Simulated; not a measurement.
Two states of SiNi₂O₄

```
Ni Si O
1.0
     0.00000    4.00952    4.00952
     4.00952    0.00000    4.00952
     4.00952    4.00952    0.00000
Ni Si O
4 2 8
Direct
  0.62500 0.62500 0.62500
  0.12500 0.62500 0.62500
  0.62500 0.62500 0.12500
  0.62500 0.12500 0.62500
  0.00000 0.00000 0.00000
  0.25000 0.25000 0.25000
  0.36850 0.36850 0.36850
  0.35550 0.88150 0.88150
  0.36850 0.36850 0.89450
  0.88150 0.35550 0.88150
  0.89450 0.36850 0.36850
  0.88150 0.88150 0.88150
  0.36850 0.89450 0.36850
  0.88150 0.88150 0.35550
```

The numbers come from plane-wave PAW DFT: PBE, with U_eff = 6.02 eV on Ni d (atomic projectors), 420 eV, 4×4×4 Γ-centred k points, fermi-dirac occupations (width 0.1 eV). Nothing was relaxed.

State A: Ni1 up, Ni2 up, Ni3 up, Ni4 up (collinear spin). State B: Ni1 up, Ni2 down, Ni3 up, Ni4 down (collinear spin).

Question: Which state is lower, and how do they differ?

Answer: State A is lower by 1.8 meV an atom at zero smearing.

```json
{"state": "A", "free energy (meV/atom)": "0.0", "largest moment in a small sphere (μB)": "1.69", "net moment (μB/cell)": "8.00", "gap on mesh (eV)": "2.81", "pressure (GPa)": "13.1", "largest force (eV/Å)": "0.19"}
{"state": "B", "free energy (meV/atom)": "1.8", "largest moment in a small sphere (μB)": "1.69", "net moment (μB/cell)": "0.00", "gap on mesh (eV)": "2.90", "pressure (GPa)": "13.2", "largest force (eV/Å)": "0.18"}
```

Origin: a database entry at a rescaled volume. Caveats: atoms or cell far from equilibrium; gaps of Fe, Co and Ni magnets come out low on these datasets.

Time and hardware: of two timed runs behind this (inputs of 14 atoms), the shorter needed 79 s of wall time and the longer 84 s, on 2 threads (processor not recorded). The program was a development build.
